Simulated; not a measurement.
Ag$_{2}$Au: course of a relaxation

Method: DFT PBE, scalar-relativistic, plane waves, PAW. Settings: 420 eV cutoff, 12×12×6 k-mesh, Gaussian smearing of 0.10 eV, no spin polarisation.

What was changed: 2 of 6 Ag sites taken by Au, cell and atoms relaxed.

Spin–orbit coupling is left out, which can shift energies with elements as heavy as these.

Command:

```bash
dft run input.yaml --threads 1 --pin off --max-ram 2560MiB --backend cpu --events-out ev --progress --plain --runs-dir out
```

Input:

```yaml
crystal:
  lattice:
    - [0.0, 3.3026100243, -3.3026100243]
    - [3.3026100243, -3.3026100243, 0.0]
    - [-3.3026100243, -3.3026100243, -3.3026100243]
  atoms:
    - { symbol: Ag, position: [0.6666666667, 0.3333333333, 0.8333333333] }
    - { symbol: Ag, position: [0.3333333333, 0.6666666667, 0.6666666667] }
    - { symbol: Ag, position: [0.0, 0.0, 0.5] }
    - { symbol: Au, position: [0.6666666667, 0.3333333333, 0.3333333333] }
    - { symbol: Ag, position: [0.3333333333, 0.6666666667, 0.1666666667] }
    - { symbol: Au, position: [0.0, 0.0, 0.0] }
basis:
  ecutwfc: 420
kpoints:
  mp_grid: { grid: [12, 12, 6] }
hamiltonian:
  xc: pbe
scf:
  occupations: { method: gaussian, width: 0.1 }
output:
  forces: true
  stress: true
  eigenvalues: true
relax:
  adjacent_minimum: "off"
  f_tol: 0.015
  max_steps: 60
  cell: { stress_tol: 0.15 }
```

F is the free energy. Steps run on the plane waves of an earlier cell, but the last one, and at times one on the way, on a freshly chosen basis, so a repeated geometry can differ a little in energy.

Steps:

| step | F − F(1) (eV) | largest force component (eV/Å) | V (Å³/atom) | P (GPa) |
| --- | --- | --- | --- | --- |
| 1 | 0.0000 | 0.039 | 18.011 | -0.05 |
| 2 | -0.0008 | 0.030 | 17.990 | 0.10 |
| 3 | -0.0013 | 0.004 | 18.016 | -0.05 |
| 4 | -0.0013 | 0.004 | 18.016 | -0.05 |

Relaxed structure:

```
CELL_PARAMETERS angstrom
0.00000 3.30360 -3.30360
3.30360 -3.30360 0.00000
-3.30148 -3.30148 -3.30148
ATOMIC_POSITIONS crystal
Ag 0.66667 0.33333 0.83549
Ag 0.33333 0.66667 0.66667
Ag 0.00000 0.00000 0.49784
Au 0.66667 0.33333 0.33714
Ag 0.33333 0.66667 0.16667
Au 0.00000 0.00000 0.99619
```

The structure is trigonal, space group P-3m1 (No. 164). The conventional cell has a = 4.672 Å, b = 4.672 Å, c = 5.718 Å, α = 90.00°, β = 90.00°, γ = 120.00°. Around Ag (site symmetry 3m) lie 5 Au at 2.85 to 2.87 Å and 3 Ag at 2.86 Å. Around Ag (site symmetry -3m) lie 8 Ag at 2.86 Å. Around Au (site symmetry 3m) lie 8 Ag at 2.85 to 2.87 Å. Ag (site symmetry -3m) has 2 Ag at 2.86 Å and 6 Au at 2.87 Å as nearest neighbours.

The run converged. It took 2.7 min on 1 thread of Arm Neoverse V2, on a shared host, peak memory 0.74 GiB.